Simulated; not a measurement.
95Mo NMR of the central transition in NaMo3Se3

Cell: a computed structure from the Materials Project (it need not be an observed phase), atoms as given.

Space group P6_3/m (No. 176); a = 8.7780, c = 4.4853 Å, γ = 120.00°.

```csv
site,Wyckoff,site symmetry,x,y,z
Na,2c,-6..,0.3333,0.6667,0.2500
Mo,6h,m..,0.1476,0.1911,0.2500
Se,6h,m..,0.9136,0.2950,0.2500
```

One atom of each set is listed.

Computed with an electronic-structure code: DFT, PBE, plane waves and PAW, scalar-relativistic, 420 eV cutoff, Γ-centred 4×4×7 k-points, Fermi–Dirac smearing 0.05 eV.

95Mo has I = 5/2 and Q = -22.00 mb (Pyykkö 2018); at 7.05 T its Larmor frequency is ν₀ = 19.7 MHz (from the bare nuclear moment; shielding lowers the observed one by a per cent or two). Only the quadrupole interaction is simulated: positions count from each site's isotropic chemical shift, and shift anisotropy, dipolar and J coupling are left out.

Simulated pattern of one Mo site (static powder, Gaussian broadening 1 kHz):

offset (kHz), height and a bar:
```
   -23.87          0 
   -22.68          2 #
   -21.49         25 #######
   -20.30         35 ##########
   -19.11         36 ###########
   -17.93         37 ###########
   -16.74         39 ############
   -15.55         40 ############
   -14.36         42 #############
   -13.17         44 #############
   -11.98         46 ##############
   -10.79         49 ###############
    -9.60         52 ################
    -8.41         56 #################
    -7.22         61 ##################
    -6.03         67 ####################
    -4.84         77 #######################
    -3.65         99 ##############################
    -2.46        100 ##############################
    -1.27         87 ##########################
    -0.08         86 ##########################
     1.11         90 ###########################
     2.29        100 ##############################
     3.48         86 ##########################
     4.67         47 ##############
     5.86         39 ############
     7.05         36 ###########
     8.24         33 ##########
     9.43         31 #########
    10.62         22 #######
    11.81          2 #
    13.00          0
```

Problem. Which |C_Q| and η does the pattern imply?

Solution. The pattern spans 32.8 kHz before broadening and its centre of gravity is at -4.45 kHz, which fixes P_Q; the places of the horns and steps fix η. That gives P_Q = 3.82 MHz, |C_Q| = 3.50 MHz and η = 0.75. The sign of C_Q can't be read from the pattern.

The largest force is 0.3 eV/Å, so the atoms aren't at the calculated equilibrium and relaxing them would move these values. Without spin–orbit coupling (the program notes it for Mo) the gradients can shift by some per cent, and by up to a factor of two, as the program warns.

The run behind this (14 atoms in its input) took 27 s of wall time on one thread of Intel Xeon 6975P-C (Granite Rapids). Command: `dft run input.yaml --threads 1 --pin off --max-ram 2560MiB --backend cpu --events-out ev --progress --plain --runs-dir out`. The host was shared with other jobs. The program was a development build.
